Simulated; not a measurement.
TiMo, 6 atoms in the cell. The cell holds a slab with vacuum, 6 atoms: a = 2.848 Å, b = 2.848 Å, c = 25.627 Å, α = 90.00°, β = 90.00°, γ = 111.95°.  The cell isn't the ideal one: the (0 0 1) slab of TiMo, cut from the database cell, not relaxed.

```yaml
Program: an electronic-structure code
Task: single point
Functional: PBE
Potentials_or_basis: built-in PAW
Cutoff: "420 eV (not typed: the program's choice for these potentials)"
k_mesh: 10 × 10 × 1
Occupations: fermi-dirac, width 0.05 eV
Spin: no spin polarisation
Boundary_along_the_surface_normal: dipole_correction
Miller: "[0, 0, 1]"
Bulk_formula: TiMo
```

Potentials or basis: built-in PAW.

Run with:

```bash
$ dft run input.yaml --threads 4 --pin off --max-ram 11264MiB --backend cpu --events-out ev --progress --plain --runs-dir out
```

Hardware: 4 threads of Arm Neoverse V1, on a shared host.

Q: How long does it take, and how much memory?

A: Wall time 11 s on 4 threads of Arm Neoverse V1 (shared host), peak memory 0.61 GiB. Counts: scf iterations 9, plane waves 3759, k points 31, bands 47.
